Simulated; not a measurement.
# MgAu (Pm-3m), a sublattice moved along a line

Level of theory: DFT PBEsol, scalar-relativistic, plane waves, PAW. The runs took a 420 eV cutoff, a Γ-centred 14×14×14 mesh and Gaussian smearing (0.15 eV). Spin–orbit coupling is left out, which can shift energies with elements as heavy as these. No spin polarisation. Energies are free energies at this smearing, counted from the undisturbed cell; pressure is positive in compression.

Reference structure (as given, not relaxed at this level; it stands at -0.1 GPa, and it needn't be the usual structure):

```
CELL_PARAMETERS angstrom
3.25900 0.00000 0.00000
0.00000 3.25900 0.00000
0.00000 0.00000 3.25900
ATOMIC_POSITIONS crystal
Mg 0.50000 0.50000 0.50000
Au 0.00000 0.00000 0.00000
```

Every Au atom is moved by x along the Cartesian unit vector (-0.577, -0.577, -0.577); the cell and all other atoms stay fixed. The cell is metallic on the mesh throughout.

| x (Å) | ΔE (meV/cell) | force along x on the moved atoms (eV/Å) | pressure (GPa) |
| --- | --- | --- | --- |
| -0.1000 | 16.8 | 0.34 | 0.3 |
| -0.0500 | 4.2 | 0.17 | 0.0 |
| 0.0000 | 0.0 | 0.00 | -0.1 |
| 0.0125 | 0.3 | -0.04 | 0.0 |
| 0.0250 | 1.0 | -0.08 | 0.0 |
| 0.0375 | 2.3 | -0.13 | 0.0 |
| 0.0625 | 6.5 | -0.21 | 0.1 |
| 0.0750 | 9.4 | -0.25 | 0.1 |
| 0.0875 | 12.9 | -0.30 | 0.2 |

By symmetry 0.1000 repeats -0.1000, -0.0750 repeats 0.0750, 0.0500 repeats -0.0500, -0.0250 repeats 0.0250 in energy, with the opposite slope along the path.

Time and hardware: 9 of the runs behind this (PBEsol single point; inputs of 2 atoms) took 4 to 17 s of wall time each (median 11 s), on one thread of Arm Neoverse V2. Launch command: `dft run input.yaml --threads 1 --pin off --max-ram 2560MiB --backend cpu --events-out ev --progress --plain --runs-dir out`. The hosts were shared, and the program was a development build.
